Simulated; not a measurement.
**Zn: energies, forces and stress near the listed structure**

Aim: see how energy, forces, stress and gap of Zn answer to further strains and shifts, swapped elements, distortions that keep the symmetry. Nothing is relaxed unless a step says so.

Program: an electronic-structure code. Level of theory: DFT PBE, scalar-relativistic, plane waves, PAW. These are calculated values, not measurements.

### 1 The structure to begin with

It takes space group Im-3m (No. 229, cubic). The conventional cell has a = 3.138 Å, b = 3.138 Å, c = 3.138 Å, α = 90.00°, β = 90.00°, γ = 90.00°. Zn (site symmetry m-3m) has 8 Zn at 2.72 Å as nearest neighbours.

Structure file:

```xyz
1
Lattice="-1.5690 1.5690 1.5690 1.5690 -1.5690 1.5690 1.5690 1.5690 -1.5690" Properties=species:S:1:pos:R:3 pbc="T T T"
Zn    0.0000    0.0000    0.0000
```

The structure comes from the Materials Project (structure only).

### 2 Substitution of an element, cell strained: Zn → Mn, first probe

The change: Mn takes all sites of Zn, and lengths are scaled by 1.084 as a first guess of the size; strain xx, yy, zz, yz, xz, xy = -4.0, -4.0, -4.0, +0.0, +0.0, +0.0 %.

Input file input.yaml:

```yaml
crystal:
  lattice:
    - [-1.6325330723, 1.6325330723, 1.6325330723]
    - [1.6325330723, -1.6325330723, 1.6325330723]
    - [1.6325330723, 1.6325330723, -1.6325330723]
  atoms:
    - { symbol: Mn, position: [0.0, 0.0, 0.0], spin: 4.0 }
basis:
  ecutwfc: 420
kpoints:
  mp_grid: { grid: [8, 8, 8] }
hamiltonian:
  xc: pbe
scf:
  occupations: { method: gaussian, width: 0.1 }
  lower_state_search: "off"
output:
  forces: true
  stress: true
  eigenvalues: true
  populations: true
magnetization:
  spin_polarized: true
```

Command:

```sh
$ dft run input.yaml --threads 1 --pin off --max-ram 1331MiB --backend cpu --events-out ev --progress --plain --runs-dir out
```

What it wrote, cut to the lines that bear on the results:

```text
[...]
SCF converged after 7 iterations
Magnetization: 3.8086 μB (9.4043 up, 5.5957 down)
Absolute magnetization: 3.8443 μB (∫|ρ↑−ρ↓|, with the PAW one-centre terms)
Spin contamination: 0.0693 ħ² per cell (⟨S²⟩ above its minimum at these occupations)
Per-site moments (μB) at R_I (Å): [(3.7378821648128246, 1.1663974683322975)]
Free energy (F): -3898.037510 eV
[...]
E sigma→0 (E₀):  -3898.033984 eV
Entropy (-TS):   -0.007052 eV (-7.052 meV/atom)
Fermi energy:    11.785345 eV
[...]
--- Forces (eV/Å), atoms counted from 1 ---
  atom   1  Mn    -0.00000000     0.00000000    -0.00000000
[...]
--- Stress (GPa, compression-positive) ---
      -10.107253       0.000000      -0.000000
        0.000000     -10.107253       0.000000
        0.000000       0.000000     -10.107253
  P = ⅓ Tr σ = -10.1073 GPa (-101.073 kbar)
--- Band table (eV; the first three rows and the last of 58) ---
  k-point 0 ↑: bands = ["-68.9176", "-37.5775", "-37.5775", "-37.5775", "4.6164", "9.5098", "9.5098", "9.5098", "10.5560", "10.5560", "30.8610", "30.8610", "30.8610", "34.2119"]
[...]
--- Löwdin populations: 1 site ---
  site symbol       q [e]    m [muB]
     0     Mn     14.7382     3.8785
  spilling = 0.017453 (of n_electrons = 15.000000)
```

Run time: 1.8 s. Hardware: 1 thread of an x86-64 CPU, shared host; peak memory 0.28 GiB.

By site:

```tsv
atom	moment in the atom's sphere (μB)	Löwdin electrons
Mn1	3.74	14.74
```

The Löwdin counts miss 0.26 of the 15 electrons, which the atomic orbitals do not span, so they are no charges.

### 3 One element swapped, cell strained: Zn → Mn

Edit input.yaml of step 2 so:

```diff
@@ -6,3 +6,3 @@
   atoms:
-    - { symbol: Mn, position: [0.0, 0.0, 0.0], spin: 4.0 }
+    - { symbol: Mn, position: [0.0, 0.0, 0.0], spin: 4.11 }
 basis:
@@ -10,3 +10,3 @@
 kpoints:
-  mp_grid: { grid: [8, 8, 8] }
+  mp_grid: { grid: [18, 18, 18] }
 hamiltonian:
@@ -15,3 +15,2 @@
   occupations: { method: gaussian, width: 0.1 }
-  lower_state_search: "off"
 output:
```

Command:

```sh
$ dft run input.yaml --threads 1 --pin off --max-ram 1331MiB --backend cpu --events-out ev --progress --plain --runs-dir out
```

What it wrote, cut to the lines that bear on the results:

```text
Warning: RAYON_NUM_THREADS=1 ignored (pool sized by the plan → 1); use --threads N
[...]
Pseudopotentials: kind: paw
Pseudopotential: Mn, paw, valence charge 15, recommended cutoff 420 eV (normal), Mn.paw
Functional definition: PBE
[...]
Crystal: 1 atoms, lattice volume = 17.404 Å³
Basis set: ecut = 420 eV, 321 PW (Γ), exchange–correlation on 40×40×40 points (8 copies of the dense FFT grid, shifted against one another)
Bands: 14, of which v1, the nominal top of the filled ones, is band 8 counted from 1 (7 counted from 0)
Symmetry: 48 space group operations
Space group: Im-3m (ITA 229), of the structure as read, at distance tolerance 2.6e-5 Å
Magnetic group: BNS 229.140 (UNI 1642), of the structure as read, at distance tolerance 2.6e-5 Å
k-points: 195 of 5832
[...]
Starting moments: Σ|m| = 4.11 μB on 1 of 1 site
[...]
Absolute magnetization: 3.8564 μB (∫|ρ↑−ρ↓|)
Spin contamination: 0.0680 ħ² per cell (⟨S²⟩ above its minimum at these occupations)
Per-site moments (μB) at R_I (Å): [(3.749848985811902, 1.1663974683322975)]
Free energy (F): -3898.027529 eV
[...]
E sigma→0 (E₀):  -3898.023819 eV
Entropy (-TS):   -0.007421 eV (-7.421 meV/atom)
Fermi energy:    11.792565 eV
[...]
--- Forces (eV/Å), atoms counted from 1 ---
  atom   1  Mn    -0.00000000     0.00000000     0.00000000
[...]
--- Stress (GPa, compression-positive) ---
       -9.678550       0.000000      -0.000000
        0.000000      -9.678550      -0.000000
        0.000000       0.000000      -9.678550
  P = ⅓ Tr σ = -9.6786 GPa (-96.786 kbar)
--- Band table (eV; the first three rows and the last of 390) ---
  k-point 0 ↑: bands = ["-68.9108", "-37.5713", "-37.5713", "-37.5713", "4.6144", "9.5102", "9.5102", "9.5102", "10.5667", "10.5667", "30.8583", "30.8583", "30.8583", "34.2122"]
[...]
--- Löwdin populations: 1 site ---
  site symbol       q [e]    m [muB]
     0     Mn     14.7419     3.8923
  spilling = 0.017208 (of n_electrons = 15.000000)
```

It took 12 s on 1 thread of an x86-64 CPU, shared host; peak memory 0.37 GiB.

Site by site:

```tsv
atom	moment in the atom's sphere (μB)	Löwdin electrons
Mn1	3.75	14.74
```

The Löwdin counts miss 0.26 of the 15 electrons, which the atomic orbitals do not span, so they are no charges.

### 4 A change within the space group

Against the listed cell: strain xx, yy, zz, yz, xz, xy = +2.5, +2.5, +2.5, +0.0, +0.0, +0.0 %.

Input file input.yaml:

```yaml
crystal:
  lattice:
    - [-1.608686565, 1.608686565, 1.608686565]
    - [1.608686565, -1.608686565, 1.608686565]
    - [1.608686565, 1.608686565, -1.608686565]
  atoms:
    - { symbol: Zn, position: [0.0, 0.0, 0.0] }
basis:
  ecutwfc: 420
kpoints:
  mp_grid: { grid: [18, 18, 18] }
hamiltonian:
  xc: pbe
scf:
  occupations: { method: gaussian, width: 0.1 }
output:
  forces: true
  stress: true
  eigenvalues: true
```

Command:

```sh
$ dft run input.yaml --threads 1 --pin off --max-ram 1331MiB --backend cpu --events-out ev --progress --plain --runs-dir out
```

What it wrote, cut to the lines that bear on the results:

```text
Warning: RAYON_NUM_THREADS=1 ignored (pool sized by the plan → 1); use --threads N
[...]
[... 1 set-up line as earlier in the session ...]
Pseudopotential: Zn, paw, valence charge 12, recommended cutoff 420 eV (normal), Zn.paw
[... 1 set-up line as earlier in the session ...]
[...]
Crystal: 1 atoms, lattice volume = 16.652 Å³
Basis set: ecut = 420 eV, 321 PW (Γ), exchange–correlation on 40×40×40 points (8 copies of the dense FFT grid, shifted against one another)
Bands: 10, of which v1, the nominal top of the filled ones, is band 6 counted from 1 (5 counted from 0)
[... 2 set-up lines as earlier in the session ...]
k-points: 195 of 5832
[...]
SCF iter   1: F=—  HF=-3318.926613 eV  |F-HF|=—  |Δ(HF+E_count)|=         —  Δρ=3.65e-3  dr2=1.38e-3  ethr=1.77e-3  ⟨swp⟩=4.8  Hψ=12382  notcnv=0
[...]
SCF iter   7: F=-3318.926104 eV  HF=-3318.926104 eV  |F-HF|=2.14e-8  |Δ(HF+E_count)|=   3.88e-8  Δρ=1.45e-5  dr2=2.05e-8  ethr=8.33e-10  ⟨swp⟩=4.8  Hψ=8391  notcnv=0
[...]
SCF converged after 7 iterations
Free energy (F): -3318.926104 eV
[...]
E sigma→0 (E₀):  -3318.925351 eV
Entropy (-TS):   -0.001504 eV (-1.504 meV/atom)
Fermi energy:    9.768626 eV
[...]
--- Forces (eV/Å), atoms counted from 1 ---
  atom   1  Zn    -0.00000000     0.00000000    -0.00000000
[...]
--- Stress (GPa, compression-positive) ---
       -4.201974       0.000000       0.000000
        0.000000      -4.201974      -0.000000
       -0.000000      -0.000000      -4.201974
  P = ⅓ Tr σ = -4.2020 GPa (-42.020 kbar)
--- Band table (eV; the first three rows and the last of 195) ---
  k-point 0: bands = ["0.0669", "2.2805", "2.2805", "2.2805", "2.7156", "2.7156", "27.5743", "27.5743", "27.5743", "29.5837"]
[...]
```

Run time: 3.7 s. Hardware: 1 thread of an x86-64 CPU, shared host; peak memory 0.33 GiB.

### 5 A change within a subgroup

The change: strain xx, yy, zz, yz, xz, xy = +1.5, +1.5, +0.0, +0.0, +0.0, +0.0 %.

Input file input.yaml:

```yaml
crystal:
  lattice:
    - [-1.592870672, 1.592870672, 1.569335117]
    - [1.592870672, -1.592870672, 1.569335117]
    - [1.592870672, 1.592870672, -1.569335117]
  atoms:
    - { symbol: Zn, position: [0.0, 0.0, 0.0] }
basis:
  ecutwfc: 420
kpoints:
  mp_grid: { grid: [16, 16, 16] }
hamiltonian:
  xc: pbe
scf:
  occupations: { method: gaussian, width: 0.1 }
output:
  forces: true
  stress: true
  eigenvalues: true
```

Command:

```sh
$ dft run input.yaml --threads 1 --pin off --max-ram 1331MiB --backend cpu --events-out ev --progress --plain --runs-dir out
```

What it wrote, cut to the lines that bear on the results:

```text
Warning: RAYON_NUM_THREADS=1 ignored (pool sized by the plan → 1); use --threads N
[...]
[... 3 set-up lines as earlier in the session ...]
[...]
Crystal: 1 atoms, lattice volume = 15.927 Å³
Basis set: ecut = 420 eV, 321 PW (Γ), exchange–correlation on 40×40×40 points (8 copies of the dense FFT grid, shifted against one another)
Bands: 10, of which v1, the nominal top of the filled ones, is band 6 counted from 1 (5 counted from 0)
Symmetry: 16 space group operations
Space group: I4/mmm (ITA 139), of the structure as read, at distance tolerance 2.5e-5 Å
k-points: 349 of 4096
[...]
SCF iter   1: F=—  HF=-3318.945925 eV  |F-HF|=—  |Δ(HF+E_count)|=         —  Δρ=3.71e-3  dr2=1.43e-3  ethr=1.77e-3  ⟨swp⟩=4.9  Hψ=22247  notcnv=0
[...]
SCF iter   7: F=-3318.945412 eV  HF=-3318.945412 eV  |F-HF|=2.15e-8  |Δ(HF+E_count)|=   4.70e-8  Δρ=1.51e-5  dr2=2.06e-8  ethr=8.33e-10  ⟨swp⟩=4.6  Hψ=14055  notcnv=0
[...]
SCF converged after 7 iterations
Free energy (F): -3318.945412 eV
[...]
E sigma→0 (E₀):  -3318.944673 eV
Entropy (-TS):   -0.001479 eV (-1.479 meV/atom)
Fermi energy:    10.470091 eV
[...]
--- Forces (eV/Å), atoms counted from 1 ---
  atom   1  Zn     0.00000000     0.00000000    -0.00000000
[...]
--- Stress (GPa, compression-positive) ---
       -2.118017       0.000000       0.000000
        0.000000      -2.118017      -0.000000
        0.000000       0.000000      -1.430001
  P = ⅓ Tr σ = -1.8887 GPa (-18.887 kbar)
--- Band table (eV; the first three rows and the last of 349) ---
  k-point 0: bands = ["0.3559", "2.7883", "2.8146", "2.8146", "3.2657", "3.2879", "28.8102", "28.8102", "29.0424", "30.5078"]
[...]
```

It took 4.7 s on 1 thread of an x86-64 CPU, shared host; peak memory 0.36 GiB.

### 6 All points side by side

| step | case | energy (meV/atom) | pressure (GPa) | largest force (eV/Å) | gap on the mesh (eV) |
| --- | --- | --- | --- | --- | --- |
| 3 | one element swapped, cell strained: Zn → Mn | n/a | -9.7 | 0.00 | 0.00 |
| 4 | a change within the space group | +0.0 | -4.2 | 0.00 | 0.00 |
| 5 | a change within a subgroup | -19.3* | -1.9 | 0.00 | 0.00 |

Energies are counted from step 4, with the smearing taken to zero; a star marks another k mesh, which can shift energies by itself, so starred rows don't rank against the others. Other atoms or functionals have another zero of energy (n/a). A gap of 0.00 means none on the mesh at this level.

The distorted cells of the listed formula and level show no gap on the mesh.
